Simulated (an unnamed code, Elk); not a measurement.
# unnamed-code LAPW against Elk on NbRu

```yaml
crystal:
  lattice:
    - [3.00000, 0.00000, 0.00000]
    - [0.00000, 3.00000, 0.00000]
    - [0.00000, 0.00000, 3.38000]
  atoms:
    - { symbol: Nb, position: [0.00000, 0.00000, 0.00000] }
    - { symbol: Ru, position: [0.50000, 0.50000, 0.50000] }
```

Atoms are numbered in the order listed.

The cell comes from COD entry 1538200, which wasn't checked; take it as a given geometry.

Spin polarisation is left out, and whether a magnetic state lies lower isn't shown here.

Methods: DFT, PBE, all-electron LAPW, scalar-relativistic (unnamed code); DFT, PBE, all-electron APW+lo, Dirac cores, scalar-relativistic bands (Elk 11.2.3 with local patches).

For LAPW: a Γ-centred 11×11×10 k mesh, Fermi–Dirac smearing of 0.05 eV, basis error target 0.5 meV/atom, no spin polarisation. Elk uses a Γ-centred 10×10×9 k mesh, Fermi–Dirac smearing of 0.0272 eV, R·Kmax = 8 on the mean sphere radius, lmax = 10.

Levels are in eV from the Fermi level of each run, named by the unnamed code's filling and matched by band index.

Give the gap or its absence and band levels at some symmetry points as each program finds them.

Gap: none: with an odd electron count and no spin polarisation the bands can't all be full, a metal in this set-up (spin order or a larger cell could open a gap).
```tsv
quantity	unnamed code	Elk	difference
third level below zero at A (0.500, 0.500, 0.500)	-2.569	-2.573	-0.004
highest filled level at A (0.500, 0.500, 0.500)	-0.268	-0.257	+0.011
lowest empty level at A (0.500, 0.500, 0.500)	0.560	0.571	+0.011
third empty level at A (0.500, 0.500, 0.500)	4.437	4.434	-0.003
third level below zero at R (0.000, 0.500, 0.500)	-3.432	-3.427	+0.005
highest filled level at R (0.000, 0.500, 0.500)	-0.888	-0.879	+0.009
lowest empty level at R (0.000, 0.500, 0.500)	0.753	0.762	+0.009
third empty level at R (0.000, 0.500, 0.500)	1.133	1.135	+0.001
third level below zero at M (0.500, 0.500, 0.000)	-5.690	-5.694	-0.004
highest filled level at M (0.500, 0.500, 0.000)	-4.685	-4.680	+0.005
lowest empty level at M (0.500, 0.500, 0.000)	0.524	0.546	+0.022
third empty level at M (0.500, 0.500, 0.000)	2.132	2.141	+0.009
```

How closely do the listed levels (all under 8 eV) agree, and where least?

On average within 8 meV; the largest difference is 22 meV, for the lowest empty level at M (0.500, 0.500, 0.000). Mesh, smearing or basis can differ between the runs, so the differences give a measure of numerical error and don't rank the programs.

Wall time with 2 atoms in the input: unnamed code, 33 s, on one thread (processor not recorded). The unnamed code was a development build.
